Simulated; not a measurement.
**TiO₂ (I4_1/amd): r²SCAN against PBEsol and LDA**

```
Ti O
1.0
    -1.88896    1.88896    4.79176
     1.88896   -1.88896    4.79176
     1.88896    1.88896   -4.79176
Ti O
2 4
Direct
  0.00000 0.00000 0.00000
  0.75000 0.25000 0.50000
  0.20728 0.20728 0.00000
  0.95728 0.45728 0.50000
  0.54272 0.04272 0.50000
  0.79272 0.79272 0.00000
```

This cell (11.40 Å³ an atom) was relaxed by PAW under r²SCAN, and each functional gets its own cell relaxed so. Quantity: harmonic phonons by finite displacements (no LO-TO term; negative means unstable), on a 1×1×1 q mesh.

Runs: (1) r²SCAN, all-electron LAPW, scalar-relativistic; k mesh 6×6×6, fixed occupations, basis error target 1 meV/atom. (2) PBEsol, all-electron LAPW, scalar-relativistic; k mesh 8×8×8, fixed occupations, basis error target 1 meV/atom. (3) LDA, all-electron LAPW, scalar-relativistic; k mesh 8×8×8, fixed occupations, basis error target 0.5 meV/atom.

Under r²SCAN: highest mode = 630 cm⁻¹, lowest optical at Γ = 135 cm⁻¹.

Which way does PBEsol move the volume, and by how much?

a = 3.770, c = 9.552 Å, 11.31 Å³ an atom: 0.8 % smaller.

What does PBEsol give for these quantities?

| quantity | r²SCAN | PBEsol | change |
| --- | --- | --- | --- |
| highest mode | 630 cm⁻¹ | 618 cm⁻¹ | -2 % |
| lowest optical at Γ | 135 cm⁻¹ | 132 cm⁻¹ | -2 % |

Which way does LDA move the volume, and by how much?

a = 3.739, c = 9.456 Å, 11.02 Å³ an atom: 3.3 % smaller.

What does LDA give for these quantities?

| quantity | r²SCAN | LDA | change |
| --- | --- | --- | --- |
| highest mode | 630 cm⁻¹ | 641 cm⁻¹ | +2 % |
| lowest optical at Γ | 135 cm⁻¹ | 152 cm⁻¹ | +12 % |

Caveats: zone-boundary modes aren't tested.

Wall times, where recorded: PBEsol phonon run, 9.1 min on 2 threads of Intel Xeon 6975P-C (Granite Rapids); r2SCAN phonon run, 19 min on 2 threads of Arm Neoverse N1; LDA phonon run, 21 min on 2 threads of Intel Xeon Platinum 8259CL (Skylake/Cascade Lake). Launch command: `dft run input.yaml --threads 2 --pin off --max-ram 6144MiB --backend cpu --events-out ev --progress --plain --runs-dir out`. The times give a sense of scale, and aren't a controlled comparison. The hosts were shared with other jobs. The program was a development build.
